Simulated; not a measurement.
## Where the states of LaMg3 lie

```cif
data_structure
_symmetry_space_group_name_H-M 'Fm-3m'
_symmetry_Int_Tables_number 225
_cell_length_a 7.4930
_cell_length_b 7.4930
_cell_length_c 7.4930
_cell_angle_alpha 90.000
_cell_angle_beta 90.000
_cell_angle_gamma 90.000
_cell_volume 420.69
loop_
_atom_site_label
_atom_site_type_symbol
_atom_site_symmetry_multiplicity
_atom_site_Wyckoff_symbol
_atom_site_fract_x
_atom_site_fract_y
_atom_site_fract_z
_atom_site_occupancy
La1 La 4 a 0.00000 0.00000 0.00000 1
Mg1 Mg 4 b 0.50000 0.00000 0.00000 1
Mg2 Mg 8 c 0.25000 0.75000 0.75000 1
```

The runs use the primitive cell with vectors (0.000, 3.747, 3.747), (3.747, 0.000, 3.747), (3.747, 3.747, 0.000) Å, to which the k mesh refers.

The cell is COD entry 1522791, as deposited and not checked against the literature; nothing was relaxed. It is an old determination, and later ones may differ.

No spin–orbit coupling, which matters for the heavy atoms here.

Method: DFT, PBE, all-electron LAPW, scalar-relativistic.

Numerical set-up: a Γ-centred 8×8×8 k mesh, Fermi–Dirac smearing of 0.05 eV, basis error target 1 meV/atom, no spin polarisation.

States per eV and cell, averaged over 0.6 eV, from -5.8 to 0.6 eV, with energies (bin centres) from the Fermi level; empty bins are left out. The partial columns, the largest 3 alone, are projections on Löwdin-orthogonalised atomic shells (those that the program's projection atoms carry: the occupied ones and, for some elements, an empty d or f shell; other empty shells have no column), summed over atoms of an element. Weights on diffuse s and p shells depend on that basis and aren't pure angular character.

| E (eV) | total | La 5d | Mg 3s | La 6s |
| --- | --- | --- | --- | --- |
| -5.6 | 0.16 | 0.00 | 0.10 | 0.06 |
| -5.0 | 0.50 | 0.01 | 0.31 | 0.16 |
| -4.4 | 0.79 | 0.05 | 0.51 | 0.21 |
| -3.8 | 1.28 | 0.18 | 0.81 | 0.24 |
| -3.2 | 1.23 | 0.27 | 0.78 | 0.12 |
| -2.6 | 2.52 | 0.82 | 1.44 | 0.12 |
| -2.0 | 1.94 | 0.94 | 0.81 | 0.04 |
| -1.4 | 1.43 | 0.81 | 0.30 | 0.12 |
| -0.8 | 3.50 | 2.07 | 0.15 | 0.30 |
| -0.2 | 2.14 | 1.04 | 0.08 | 0.18 |
| 0.4 | 1.65 | 0.85 | 0.09 | 0.16 |

(1) Which of the resolved shells contributes most within 0.3 eV of the Fermi level?

(2) Where is the centre of the filled La 5d states between -14 eV and the top of the filled states?

## Answers

(1) La 5d, with 51 % of all states there; La 6s follows with 11 %.

(2) -1.41 eV from the Fermi level.

Cost: the run behind this (4 atoms in its input) took 17 s (wall time) on one thread (processor not recorded). The program was a development build.
